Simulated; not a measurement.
# SrCd: computed properties

The calculation used DFT r2SCAN, scalar-relativistic, plane waves, PAW.

Cutoff 500 eV; k points 10×10×10 on the computed 2-atom cell (Γ-centred); Gaussian smearing, width 0.10 eV; no spin polarisation.

The structure is relaxed at this level of theory with its symmetry kept. Whether it is the stable form of this composition wasn't checked.

The structure is cubic, space group Pm-3m (No. 221). Conventional cell: a = 4.044 Å, b = 4.044 Å, c = 4.044 Å, α = 90.00°, β = 90.00°, γ = 90.00°. Around Sr (site symmetry m-3m) lie 8 Cd at 3.50 Å. Cd (site symmetry m-3m) has 8 Sr at 3.50 Å as nearest neighbours.

```json
{
  "Volume per atom": "223.2 bohr³",
  "Formation energy from the elements' standard states (uncorrected)": "-0.345 eV/atom",
  "Generalised Kohn–Sham band gap": "none (metal)",
  "Density of states at the Fermi level": "1.39 states/eV per cell",
  "Bulk modulus": "26.8 GPa",
  "Its pressure derivative": "3.7",
  "Bader charges (e)": "Sr (1 in the cell) 1.26, Cd (1 in the cell) -1.26"
}
```

Run times: 11 of the runs behind this took 7.2 to 39 s of wall time each (median 8.3 s), on one thread of Arm Neoverse V1 or Arm Neoverse V2 (where recorded). Some hosts were shared, and the program was a development build.
